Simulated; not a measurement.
Input and command of a calculation (plane waves; scalar-relativistic PAW potentials unless the input names others):

```yaml
crystal:
  lattice:
    - [2.9327241206, 0.0, 0.0]
    - [-1.4663620603, 2.5398135908, 0.0]
    - [0.0, 0.0, 24.5782368693]
  atoms:
    - { symbol: Ag, position: [0.6666666667, 0.3333333333, 0.3051480072] }
    - { symbol: Ag, position: [0.3333333333, 0.6666666667, 0.4025740036] }
    - { symbol: Ag, position: [0.0, 0.0, 0.5] }
    - { symbol: Ag, position: [0.6666666667, 0.3333333333, 0.5974259964] }
    - { symbol: Ag, position: [0.3333333333, 0.6666666667, 0.6948519928] }
basis:
  ecutwfc: 420
kpoints:
  mp_grid: { grid: [12, 12, 1] }
hamiltonian:
  xc: pbe
scf:
  occupations: { method: gaussian, width: 2.0 }
  max_iter: 75
output:
  forces: true
  eigenvalues: true
  stress: true
efield:
  axis: 3
  dipole_correction: true
  ramp_width: 0.04
```

```bash
dft run input.yaml --threads 4 --pin off --max-ram 8192MiB --backend cpu --events-out ev --progress --plain --runs-dir out
```

Abridged log:
```
band count auto-derived: 76 (N_el = 95.0; filled up to band 48; 57 by the electrons, moments and atoms)
Pseudopotentials: kind: paw
Pseudopotential: Ag, paw, valence charge 19, recommended cutoff 420 eV (normal)
Functional definition: PBE
Crystal: 5 atoms, lattice volume = 183.073 Å³
Basis set: ecut = 420 eV, 3539 PW (Γ), exchange–correlation on 40×40×360 points (8 copies of the dense FFT grid, shifted against one another)
Bands: 76, of which v1, the nominal top of the filled ones, is band 48 counted from 1 (47 counted from 0)
Symmetry: 6 space group operations
k-points: 19 of 144 (time reversal used)
Initial density: superposition of atomic densities (neutral atoms: chi_scale 0, normalization atom), corrected by the library's trained network
Initial wavefunctions: pseudopotential atomic-orbital guess
Functional: x = pbe(κ = 0.804, μ = 0.21951497), c = pbe(β = 0.06672455)
SCF iter   1: F=—  HF=-37953.606624 eV  |F-HF|=—  |Δ(HF+E_count)|=         —  Δρ=4.09e-3  dr2=8.44e-2  ethr=1.77e-3  p=0.000 e·Å  D=1.91e-13 V/Å  ΔV_dip= 0.00 eV  dr2_dipole=7.96e-11  V_vac-E_F(+/−)=4.30/4.30 eV  ⟨swp⟩=11.2  Hψ=7381  notcnv=0
efield: sawtooth ramp at fractional position 0.9800 (placed from the atoms, in the widest stretch of the axis that holds none; the zero of the levels goes with the place), width 0.0400; the density the first Hamiltonian is built on has a dipole p = 0.000 e·Å; the dipole correction subtracts the counter field D = 1.91e-13 V/Å, which shifts the + side's vacuum level by  0.00 eV against the − side's; the planar-averaged density in the ramp window peaks in size at 1.1e-5 e/Å³
SCF iter   2: F=—  HF=-37953.606915 eV  |F-HF|=—  |Δ(HF+E_count)|=   2.90e-4  Δρ=5.76e-3  dr2=5.03e-2  ethr=8.88e-5  p=0.000 e·Å  D=5.93e-6 V/Å  ΔV_dip= 0.00 eV  dr2_dipole=2.07e-13  V_vac-E_F(+/−)=4.75/4.75 eV  ⟨swp⟩=2.3  Hψ=2454  notcnv=0
SCF iter   3: F=—  HF=-37953.593708 eV  |F-HF|=—  |Δ(HF+E_count)|=   1.32e-2  Δρ=5.15e-4  dr2=5.71e-4  ethr=5.29e-5  p=0.000 e·Å  D=3.61e-6 V/Å  ΔV_dip= 0.00 eV  dr2_dipole=1.59e-11  V_vac-E_F(+/−)=4.70/4.70 eV  ⟨swp⟩=2.0  Hψ=1722  notcnv=0
SCF iter   4: F=—  HF=-37953.593774 eV  |F-HF|=—  |Δ(HF+E_count)|=   6.67e-5  Δρ=1.28e-4  dr2=9.15e-5  ethr=6.01e-7  p=0.000 e·Å  D=1.05e-6 V/Å  ΔV_dip= 0.00 eV  dr2_dipole=1.99e-11  V_vac-E_F(+/−)=4.76/4.76 eV  ⟨swp⟩=2.5  Hψ=2186  notcnv=0
SCF iter   5: F=—  HF=-37953.593833 eV  |F-HF|=—  |Δ(HF+E_count)|=   5.85e-5  Δρ=4.51e-5  dr2=5.83e-6  ethr=9.63e-8  p=0.000 e·Å  D=3.46e-7 V/Å  ΔV_dip= 0.00 eV  dr2_dipole=5.54e-12  V_vac-E_F(+/−)=4.78/4.78 eV  ⟨swp⟩=2.2  Hψ=1929  notcnv=0
SCF iter   6: F=—  HF=-37953.593833 eV  |F-HF|=—  |Δ(HF+E_count)|=   7.38e-8  Δρ=2.04e-5  dr2=1.34e-6  ethr=6.14e-9  p= 0.000 e·Å  D=-1.51e-8 V/Å  ΔV_dip=0.00 eV  dr2_dipole=1.60e-13  V_vac-E_F(+/−)=4.78/4.78 eV  ⟨swp⟩=2.2  Hψ=1941  notcnv=0
SCF iter   7: F=-37953.593833 eV  HF=-37953.593833 eV  |F-HF|=2.31e-8  |Δ(HF+E_count)|=   2.62e-7  Δρ=4.73e-6  dr2=3.76e-8  ethr=1.05e-10  p= 0.000 e·Å  D=-2.83e-8 V/Å  ΔV_dip=0.00 eV  dr2_dipole=4.66e-14  V_vac-E_F(+/−)=4.78/4.78 eV  ⟨swp⟩=12.2  Hψ=8045  notcnv=0
SCF 1 converged in 7 iterations: F = -37953.593833 eV  dr2 = 3.76e-8
SCF converged after 7 iterations
Free energy (F): -37953.593833 eV
Harris-Foulkes:  -37953.593833 eV  (|F-HF|=2.31e-8)
Internal energy: -37950.109863 eV  (E = F + TS)
E sigma→0 (E₀):  -37951.851848 eV
Entropy (-TS):   -3.483970 eV (-696.794 meV/atom)
Fermi energy:    5.582461 eV
Dipole field:    D =  0.000000 V/Å  (p =  0.000000 e·Å, saw-weighted, corrected)
Work function:   Φ+ = 4.7811 eV   Φ− = 4.7812 eV
Levels:          The Fermi level and band energies are counted from a zero that moves with the ramp; work functions are not
--- Forces (eV/Å), atoms counted from 1 ---
  atom   1  Ag     0.00000000     0.00000000    -0.06588960
  atom   2  Ag     0.00000000     0.00000000     0.00339975
  atom   3  Ag     0.00000000     0.00000000     0.00000002
  atom   4  Ag     0.00000000     0.00000000    -0.00339982
  atom   5  Ag     0.00000000     0.00000000     0.06588954
--- Stress (GPa, compression-positive) ---
       -0.151512       0.000000       0.000000
        0.000000      -0.151512       0.000000
        0.000000       0.000000       0.537541
  P = ⅓ Tr σ = 0.0782 GPa (0.782 kbar)
```

Question: What is wrong with this input?

Answer: The fault is a smearing of electronvolts (scf.occupations: {"method": "gaussian", "width": 0.1} → {"method": "gaussian", "width": 2.0}, the first being the value of the sound run). Setting it back cures it. The run converged all the same, with an energy at zero smearing 38.23 meV/atom above the reference's, pressure 0.08 GPa (averaged over a cell that holds vacuum), largest force 0.066 eV/Å, no gap on the mesh, so convergence alone doesn't show that an input is right. A reference run from the same start on usual settings converged with pressure -0.58 GPa (averaged over a cell that holds vacuum), largest force 0.081 eV/Å, no gap on the mesh.

Time: 5.4 s on 4 threads of Arm Neoverse V2 (shared host), peak memory 0.63 GiB.